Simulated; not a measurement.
# Sr2NiWO6 (I4/m): settings compared

The runs below take Sr2NiWO6 through relaxation of cell and atoms, with PBEsol, PBEsol+D3(BJ), PBEsol+D3(BJ)-ATM, PBEsol+D4.

All numbers are computed with an electronic-structure code; they aren't measurements. Logs are shortened: lines on timing, memory, paths and dates and some standing lists are left out, and cuts for length are marked.

## Step 1: The crystal as given

Symmetry: I4/m, No. 87, tetragonal system. Conventional cell: a = 5.557 Å, b = 5.557 Å, c = 7.913 Å, α = 90.00°, β = 90.00°, γ = 90.00°. W (site symmetry 4/m) is surrounded by 6 O at 1.92 to 1.94 Å. Around Sr (site symmetry -4) lie 12 O at 2.62 to 2.97 Å. Ni (site symmetry 4/m) is surrounded by 6 O at 2.02 to 2.04 Å. Around O (site symmetry 4) lie 1 W at 1.94 Å and 1 Ni at 2.02 Å. O (site symmetry m) is surrounded by 1 W at 1.92 Å and 1 Ni at 2.04 Å.

## Step 2: Relaxation of cell and atoms, PBEsol, collinear spin, ferromagnetic start

Input file input.yaml:

```yaml
crystal:
  lattice:
    - [-2.77855, 2.77855, 3.95655]
    - [2.77855, -2.77855, 3.95655]
    - [2.77855, 2.77855, -3.95655]
  atoms:
    - { symbol: W, position: [0.5, 0.5, 0.0] }
    - { symbol: Sr, position: [0.25, 0.75, 0.5] }
    - { symbol: Sr, position: [0.75, 0.25, 0.5] }
    - { symbol: Ni, position: [0.0, 0.0, 0.0], spin: 1.0 }
    - { symbol: O, position: [0.745, 0.745, 0.0] }
    - { symbol: O, position: [0.255, 0.255, 0.0] }
    - { symbol: O, position: [0.711, 0.227, 0.938] }
    - { symbol: O, position: [0.773, 0.711, 0.484] }
    - { symbol: O, position: [0.289, 0.773, 0.062] }
    - { symbol: O, position: [0.227, 0.289, 0.516] }
hamiltonian:
  xc: pbesol
  pseudopotentials: { kind: paw }
magnetization:
  spin_polarized: true
kpoints:
  mp_grid: { grid: [7, 7, 7] }
scf:
  occupations: { method: fermi_dirac, width: 0.05 }
output:
  forces: true
  stress: true
  eigenvalues: true
relax:
  f_tol: 0.01
  max_steps: 40
  cell: { stress_tol: 0.05 }
```

Potentials or basis: built-in PAW.

Run with:

```sh
$ dft run input.yaml --threads 4 --pin off --max-ram 11264MiB --backend cpu --events-out ev --progress --plain --runs-dir out
```

Output:

```text
Warning: RAYON_NUM_THREADS=4 ignored (pool sized by the plan → 4); use --threads N
Engine: dft, aarch64-unknown-linux-gnu
Pseudopotentials: kind: paw
Pseudopotential: W, paw, valence charge 14, recommended cutoff 420 eV (normal), W.paw
Pseudopotential: Sr, paw, valence charge 10, recommended cutoff 420 eV (normal), Sr.paw
Pseudopotential: Ni, paw, valence charge 18, recommended cutoff 420 eV (normal), Ni.paw
Pseudopotential: O, paw, valence charge 6, recommended cutoff 420 eV (normal), O.paw
Functional definition: PBEsol
  exchange = pbesol_x
  correlation = pbesol_c
Crystal: 10 atoms, lattice volume = 122.184 Å³
Basis set: ecut = 420 eV, 2421 PW (Γ), exchange–correlation on 80×80×80 points (8 copies of the dense FFT grid, shifted against one another)
Bands: 55, of which v1, the nominal top of the filled ones, is band 44 counted from 1 (43 counted from 0)
Symmetry: 8 space group operations
Space group: I4/m (ITA 87), of the structure as read, at distance tolerance 5.0e-5 Å
Magnetic group: BNS 87.75 (UNI 735), of the structure as read, at distance tolerance 5.0e-5 Å
k-points: 52 of 343
Non-local potential: W, projectors of the file, l = 0: 3, l = 1: 2, l = 2: 2, l = 3: 1
Non-local potential: Sr, projectors of the file, l = 0: 3, l = 1: 2, l = 2: 2
Non-local potential: Ni, projectors of the file, l = 0: 3, l = 1: 2, l = 2: 3, l = 3: 1
Non-local potential: O, projectors of the file, l = 0: 2, l = 1: 2, l = 2: 1
PAW form: soft (Blöchl's): semilocal exchange-correlation on the pseudo side does not see the compensation charge
PAW frozen core: W, regenerated for the run's functional, and the local potential with it (the file was generated under x = pbe(κ = 0.804, μ = 0.2195149727645171), c = pbe(β = 0.06672455060314922))
PAW frozen core: Sr, regenerated for the run's functional, and the local potential with it (the file was generated under x = pbe(κ = 0.804, μ = 0.2195149727645171), c = pbe(β = 0.06672455060314922))
PAW frozen core: Ni, regenerated for the run's functional, and the local potential with it (the file was generated under x = pbe(κ = 0.804, μ = 0.2195149727645171), c = pbe(β = 0.06672455060314922))
PAW frozen core: O, regenerated for the run's functional, and the local potential with it (the file was generated under x = pbe(κ = 0.804, μ = 0.2195149727645171), c = pbe(β = 0.06672455060314922))
PAW one-centre angular grid: W, 590 points (default); XC on 64 Gauss nodes
PAW one-centre angular grid: Sr, 110 points (default); XC on 64 Gauss nodes
PAW one-centre angular grid: Ni, 590 points (default); XC on 64 Gauss nodes
PAW one-centre angular grid: O, 110 points (default); XC on 64 Gauss nodes
Initial density: superposition of atomic densities (chi_scale 0.1, normalization cell, long waves kept (reshape's long-wave potential 0.01 eV rms))
Starting moments: Σ|m| = 1 μB on 1 of 10 sites
Initial wavefunctions: pseudopotential atomic-orbital guess
Functional: x = pbesol(κ = 0.804, μ = 0.12345679012345678), c = pbesol(β = 0.046)
SCF iter   1: F=—  HF=-26425.588638 eV  |F-HF|=—  |Δ(HF+E_count)|=         —  Δρ=8.27e-2 (↑8.27e-2 ↓7.94e-2)  dr2=4.33e1  dr2_m=2.22e-1  M=1.488 μB ∫|m|=1.492 μB  β_m=0.30  ethr=3.10e-3  ⟨swp⟩=8.4  Hψ=26623  notcnv=0
Mixer restart at iter 1: flushing history
preconditioner: auto → Kerker (q_TF=auto, 2.583 Å⁻¹)  [metal: Δε(μ)=0.002 eV  Ē_g=13.262 eV  σ=0.050 eV  W_gap=0.01  n_scr=26 (ndim 8)  ℏωp=27.7 eV  f_vac=0.000  D(μ)=3.75/eV (n_scr^D=26)]
spin=Collinear: Kerker preconditioning applied to the charge; magnetization (m = ρ↑ − ρ↓) channel mixes plain (no charge-response kernel on spin).
SCF iter   2: F=—  HF=-26422.800775 eV  |F-HF|=—  |Δ(HF+E_count)|=    2.79e0  Δρ=4.84e-2 (↑4.84e-2 ↓4.24e-2)  dr2=1.57e1  dr2_m=7.15e-1  M=1.846 μB ∫|m|=1.864 μB  β_m=0.42  ethr=3.10e-3  ⟨swp⟩=3.2  Hψ=12868  notcnv=0  defer=321
SCF iter   3: F=—  HF=-26420.264058 eV  |F-HF|=—  |Δ(HF+E_count)|=    2.54e0  Δρ=2.72e-2 (↑2.72e-2 ↓2.07e-2)  dr2=4.11e0  dr2_m=2.02e-1  M=1.980 μB ∫|m|=2.022 μB  β_m=0.49  ethr=3.10e-3  ⟨swp⟩=3.5  Hψ=12460  notcnv=0  defer=297
SCF iter   4: F=—  HF=-26419.451655 eV  |F-HF|=—  |Δ(HF+E_count)|=   8.12e-1  Δρ=1.39e-2 (↑8.32e-3 ↓1.39e-2)  dr2=4.37e-1  dr2_m=1.82e-2  M=2.000 μB ∫|m|=2.100 μB  β_m=0.70  ethr=3.10e-3  ⟨swp⟩=4.4  Hψ=10715  notcnv=0  defer=280
SCF iter   5: F=—  HF=-26419.535256 eV  |F-HF|=—  |Δ(HF+E_count)|=   8.36e-2  Δρ=8.29e-3 (↑4.36e-3 ↓8.29e-3)  dr2=1.25e-1  dr2_m=2.97e-2  M=2.000 μB ∫|m|=2.091 μB  β_m=0.78  ethr=4.96e-4  ⟨swp⟩=3.6  Hψ=12763  notcnv=0  defer=301
SCF iter   6: F=—  HF=-26419.526601 eV  |F-HF|=—  |Δ(HF+E_count)|=         —  Δρ=4.27e-3 (↑2.11e-3 ↓4.27e-3)  dr2=5.36e-2  dr2_m=2.11e-3  M=2.000 μB ∫|m|=2.105 μB  β_m=0.78  ethr=1.42e-4  ⟨swp⟩=4.0  Hψ=10365  notcnv=0  defer=301
Mixer restart at iter 6: flushing history
SCF iter   7: F=—  HF=-26419.533212 eV  |F-HF|=—  |Δ(HF+E_count)|=   6.61e-3  Δρ=5.12e-3 (↑4.05e-3 ↓5.12e-3)  dr2=5.29e-2  dr2_m=5.90e-4  M=2.000 μB ∫|m|=2.095 μB  β_m=0.46  ethr=6.09e-5  ⟨swp⟩=2.6  Hψ=11260  notcnv=0  defer=300
SCF iter   8: F=—  HF=-26419.518529 eV  |F-HF|=—  |Δ(HF+E_count)|=   1.47e-2  Δρ=1.19e-3 (↑1.19e-3 ↓1.16e-3)  dr2=3.62e-3  dr2_m=8.12e-6  M=2.000 μB ∫|m|=2.099 μB  β_m=0.77  ethr=6.01e-5  ⟨swp⟩=2.2  Hψ=11710  notcnv=0  defer=288
SCF iter   9: F=—  HF=-26419.518406 eV  |F-HF|=—  |Δ(HF+E_count)|=   1.23e-4  Δρ=9.64e-4 (↑5.49e-4 ↓9.64e-4)  dr2=1.81e-3  dr2_m=7.30e-5  M=2.000 μB ∫|m|=2.098 μB  β_m=0.72  ethr=4.12e-6  ⟨swp⟩=2.0  Hψ=8547  notcnv=0  defer=288
[... 109 lines left out ...]
SCF iter   7: F=-26419.554488 eV  HF=-26419.554488 eV  |F-HF|=7.28e-12  |Δ(HF+E_count)|=  7.28e-12  Δρ=9.73e-8 (↑4.11e-8 ↓9.73e-8)  dr2=1.36e-11  dr2_m=1.30e-12  M=2.000 μB ∫|m|=2.097 μB  ethr=1.00e-12  ⟨swp⟩=3.6  Hψ=19840  notcnv=0
SCF 8 converged in 7 iterations: F = -26419.554488 eV  dr2 = 1.36e-11
relax step   8: F+E_penalty+E_count = -26419.55448827 eV  Δ(F+E_penalty+E_count) = +3.803e-4 eV  max|allowed force component| = 7.457e-4 eV/Å  Δτ_max = 0.0000 Å  P = +0.002 GPa  Ω = 119.793 Å³  stress off target by 3.30e-3 GPa  SCF on the basis re-selected at this cell (its energy is not comparable with the rows above)  (7 SCF iters)
basis re-selected at this cell: Δ(F+E_penalty+E_count) = +3.803e-4 eV, ΔP = -0.002 GPa vs the last step (what re-selecting the basis moved, of the pressure what is left beyond the Pulay correction that the steps carried, after the strain that the cell walked since its last selection, with what the two solves' SCF thresholds leave and, on support functions, any second-order correction that the steps lacked; it is no measure of the basis error at this ecutwfc). This SCF's stress stands 3.30e-3 GPa from its target on what of the cell is left free (relax.cell.stress_tol is 5.00e-2 GPa) and its largest allowed force component is 7.46e-4 eV/Å (relax.f_tol is 1.00e-2 eV/Å): within both
SCF converged after 7 iterations
Magnetization: 2.0000 μB (45.0000 up, 43.0000 down)
Absolute magnetization: 2.0975 μB (∫|ρ↑−ρ↓|, with the PAW one-centre terms)
Spin contamination: 0.0087 ħ² per cell (⟨S²⟩ above its minimum at these occupations)
Per-site moments (μB) at R_I (Å): [(0.02078703812980669, 0.7907648845153622), (-0.0016310824138125325, 1.062101072080414), (-0.0016310824138125403, 1.062101072080414), (1.558294582405801, 0.833912875680014), (0.06156767819296633, 0.792300914505129), (0.061567678192966234, 0.7923009145051285), (0.06370273834165172, 0.7907648845153622), (0.06370273834165147, 0.7907648845153625), (0.06370273834165173, 0.7907648845153624), (0.06370273834165147, 0.7907648845153628)]
Free energy (F): -26419.554488 eV
Harris-Foulkes:  -26419.554488 eV  (|F-HF|=7.28e-12)
Internal energy: -26419.554474 eV  (E = F + TS)
E sigma→0 (E₀):  -26419.554481 eV
Entropy (-TS):   -0.000015 eV (-0.001 meV/atom)
Fermi energy:    12.052635 eV
--- Per-component energies (eV) ---
  E_band       = -645.072895
  E_kinetic    = 2268.884804
  E_local      = -8659.490708  (includes V_loc(G=0)·N_el)
  E_nonlocal   = 1337.586575
  E_hartree    = 3293.414126
  E_xc         = -1131.080346
  E_vxc        = -1233.228764  (∫ρ·V_xc dr)
  E_paw        = -16233.165723  (= ΣΔE_a)
  E_vpaw       = -945.668547  (= ΣTr[D̂ρ^β])
  E_aug_tail   = 0.015296  (compensation charges beyond the density's cutoff)
  E_ewald      = -7296.618001
  E_core_change = 0.899503  (= ΣΔE_core)
  E_smearing   = -0.000015  (= −TS)
  E_closure    = 0.000000  (closes the sum)
  Σ components = -26419.554488   (vs F -26419.554488, Δ=0.00e0)
--- Forces (eV/Å), atoms counted from 1 ---
  atom   1  W      0.00000000     0.00000000    -0.00000000
  atom   2  Sr     0.00000000     0.00000000     0.00000000
  atom   3  Sr     0.00000000     0.00000000     0.00000000
  atom   4  Ni     0.00000000     0.00000000     0.00000000
  atom   5  O      0.00000000    -0.00000000    -0.00074569
  atom   6  O      0.00000000     0.00000000     0.00074569
  atom   7  O     -0.00033802     0.00039030     0.00000000
  atom   8  O      0.00039030     0.00033802     0.00000000
  atom   9  O      0.00033802    -0.00039030     0.00000000
  atom  10  O     -0.00039030    -0.00033802     0.00000000
  max |Σ_I F_I| component: 6.94e-18 eV/Å
--- Stress (GPa, compression-positive) ---
        0.000648      -0.000000       0.000000
        0.000000       0.000648       0.000000
        0.000000       0.000000       0.003303
  P = ⅓ Tr σ = 0.0015 GPa (0.015 kbar)
--- Band table (eV; the first three rows and the last of 104) ---
  k-point 0 ↑: bands = ["-92.3355", "-63.8715", "-52.8700", "-52.8453", "-52.8453", "-28.1938", "-28.1844", "-28.1844", "-21.9817", "-21.9152", "-7.4507", "-6.6450", "-6.4443", "-5.9180", "-5.9180", "-5.8797", "-4.3361", "-4.3361", "-4.0280", "-4.0092", "-3.9450", "-3.9450", "4.4077", "5.1748", "5.1997", "5.9709", "6.0253", "6.0253", "7.1867", "7.2150", "7.2150", "8.9813", "9.0794", "9.0794", "9.5165", "9.5165", "9.5489", "9.6542", "9.6796", "9.7074", "9.7074", "10.2001", "10.2079", "10.2079", "10.4369", "13.7627", "13.7627", "13.9102", "15.7427", "16.0742", "16.8144", "17.3423", "17.3807", "17.3807", "18.9347"]
  k-point 1 ↑: bands = ["-92.3355", "-63.8715", "-52.8700", "-52.8453", "-52.8453", "-28.1938", "-28.1846", "-28.1845", "-21.9765", "-21.9190", "-7.4490", "-6.6812", "-6.4584", "-6.0219", "-5.9804", "-5.9398", "-4.2638", "-4.1976", "-4.0179", "-3.9509", "-3.8857", "-3.8595", "4.5416", "5.1871", "5.3441", "5.8672", "6.0486", "6.0849", "6.8339", "7.1837", "7.2230", "8.5678", "8.6667", "8.7959", "9.0018", "9.4451", "9.4533", "9.5092", "9.6195", "9.9228", "10.0656", "10.1631", "10.2784", "10.3829", "10.8785", "13.7257", "13.8389", "13.9576", "16.0728", "16.5200", "17.0807", "17.4423", "17.6956", "17.7721", "19.0604"]
  k-point 2 ↑: bands = ["-92.3355", "-63.8715", "-52.8700", "-52.8453", "-52.8453", "-28.1939", "-28.1851", "-28.1846", "-21.9648", "-21.9274", "-7.4891", "-6.7529", "-6.4601", "-6.2254", "-6.1637", "-5.9500", "-4.0948", "-4.0004", "-3.9373", "-3.9223", "-3.6921", "-3.6517", "4.4876", "5.1789", "5.5094", "5.5525", "6.2323", "6.2701", "6.7758", "7.1792", "7.2675", "8.0911", "8.1343", "8.2562", "8.4071", "9.2008", "9.2945", "9.4114", "9.4256", "9.7009", "10.0978", "10.2125", "10.5277", "10.5880", "11.2295", "13.6525", "14.0862", "14.1210", "16.8692", "17.3903", "17.5847", "17.8263", "18.4000", "18.6780", "18.9471"]
  k-point 51 ↓: bands = ["-90.3201", "-63.8514", "-50.8998", "-50.8847", "-50.8847", "-28.1715", "-28.1580", "-28.1578", "-21.9545", "-21.9383", "-7.5111", "-6.7761", "-6.3859", "-6.1173", "-6.0735", "-5.8518", "-4.0170", "-3.9442", "-3.9198", "-3.7082", "-3.6818", "-3.4009", "4.4763", "5.2931", "5.6681", "5.9626", "6.2868", "6.3939", "7.2225", "7.3468", "7.6854", "8.0564", "8.1408", "8.6589", "8.6815", "8.7583", "8.7939", "9.2321", "9.4974", "10.0328", "10.8133", "11.4516", "11.4652", "12.6159", "12.8920", "13.9269", "14.3736", "14.4029", "17.2885", "17.4449", "17.7036", "18.5273", "18.6516", "19.2562", "19.5500"]
--- Relaxed structure (6 steps of the walk, 6 accepted, 2 SCFs on fresh bases) ---
  F+E_penalty+E_count = -26419.55448827 eV   max|allowed force component| = 7.457e-4 eV/Å   (the final SCF, on the basis selected at the relaxed cell)
  cell:  # Å, volume = 119.7931 Å³
    - [-2.7533328735944917, 2.7533328735944917, 3.950519349674957]
    - [2.7533328735944917, -2.7533328735944917, 3.950519349674957]
    - [2.7533328735944917, 2.7533328735944917, -3.950519349674957]
  atoms:
    - { symbol: W, position: [0.49999999999999994, 0.49999999999999994, 4.633676125412688e-20] }
    - { symbol: Sr, position: [0.24999999999999994, 0.75, 0.49999999999999994] }
    - { symbol: Sr, position: [0.75, 0.24999999999999994, 0.49999999999999994] }
    - { symbol: Ni, position: [1.0461011979875565e-19, -3.6351185490113775e-20, 4.633676125412711e-20] }
    - { symbol: O, position: [0.7430983523555501, 0.7430983523555501, 4.6336761254126795e-20] }
    - { symbol: O, position: [0.25690164764444984, 0.25690164764444984, 4.633676125412674e-20] }
    - { symbol: O, position: [0.7051830937499315, 0.21876943377360203, 0.9239525275235336] }
    - { symbol: O, position: [0.7812305662263979, 0.7051830937499316, 0.4864136599763296] }
    - { symbol: O, position: [0.2948169062500683, 0.781230566226398, 0.07604747247646623] }
    - { symbol: O, position: [0.21876943377360208, 0.2948169062500682, 0.5135863400236702] }
```

Wall time 1.7 min (4 threads of Arm Neoverse V2, shared host); peak memory 0.89 GiB.

What came out:

```yaml
Free_energy: -26419.5545 eV
Relaxed_volume: 11.98 Å³/atom
Relaxed_cell: a = 5.547 Å, b = 5.547 Å, c = 5.547 Å, α = 120.48°, β = 120.48°, γ = 89.17°
Space_group_after_relaxing_to_0.05_Å: I4/m (No. 87)
Energy_gained_by_relaxing: 3.6 meV/atom
Ionic_steps: 8
Pressure_after_relaxing: 0.0 GPa
Band_gap_on_the_k_mesh: 0.85 eV, indirect (least direct gap 0.95 eV)
Net_moment: 2.00 μB per cell
Absolute_moment: 2.10 μB per cell
Site_moments: W +0.02; Sr -0.00; Ni +1.56; O +0.06 μB
```

The path:
```csv
step,energy change (eV),largest force (eV/Å),volume (Å³)
1,0.0000,0.3989,122.18
2,-0.0381,0.1939,119.96
3,-0.0430,0.0606,119.75
4,-0.0446,0.0305,119.80
5,-0.0447,0.0024,119.88
6,-0.0364,0.0024,119.88
7,-0.0368,0.0007,119.79
8,-0.0364,0.0007,119.79
```

Final structure:
```
W Sr Ni O
1.0
    -2.75333    2.75333    3.95052
     2.75333   -2.75333    3.95052
     2.75333    2.75333   -3.95052
W Sr Ni O
1 2 1 6
Direct
  0.50000 0.50000 0.00000
  0.25000 0.75000 0.50000
  0.75000 0.25000 0.50000
  0.00000 0.00000 0.00000
  0.74310 0.74310 0.00000
  0.25690 0.25690 0.00000
  0.70518 0.21877 0.92395
  0.78123 0.70518 0.48641
  0.29482 0.78123 0.07605
  0.21877 0.29482 0.51359
```

Levels at points of the mesh, in eV from the valence-band top:
Spin up:
```csv
k point,band 41,band 42,band 43,band 44,band 45,band 46,band 47,band 48,band 49,band 50
"(0.00, 0.00, 0.00)",-1.87,-1.37,-1.37,-1.37,-1.14,2.19,2.19,2.34,4.17,4.50
```
Spin down:
| k point | band 41 | band 42 | band 43 | band 44 | band 45 | band 46 |
| --- | --- | --- | --- | --- | --- | --- |
| (0.00, 0.00, 0.00) | -0.99 | -0.91 | -0.91 | 0.86 | 1.04 | 2.33 |

Caveat: odd divisions of the mesh miss points on the zone boundary, where band edges often lie, so the gap on the mesh can be too wide; the plane-wave basis is chosen anew once the cell has moved, so the energies of steps on either side of that aren't comparable; the pressure holds a Pulay correction of +0.7 GPa for the finite cutoff; spin-orbit coupling is left out, which moves the levels of the heavy elements; a cell with one magnetic atom can't hold antiferromagnetic order, which such compounds often take; the PAW data sets come from PBE, with cores solved anew for the run's functional, which leaves a small shift of forces and pressure. Expect the measured gap to be larger: semilocal functionals such as PBEsol lack the derivative discontinuity.

(Part 1 of 2 ends here.)
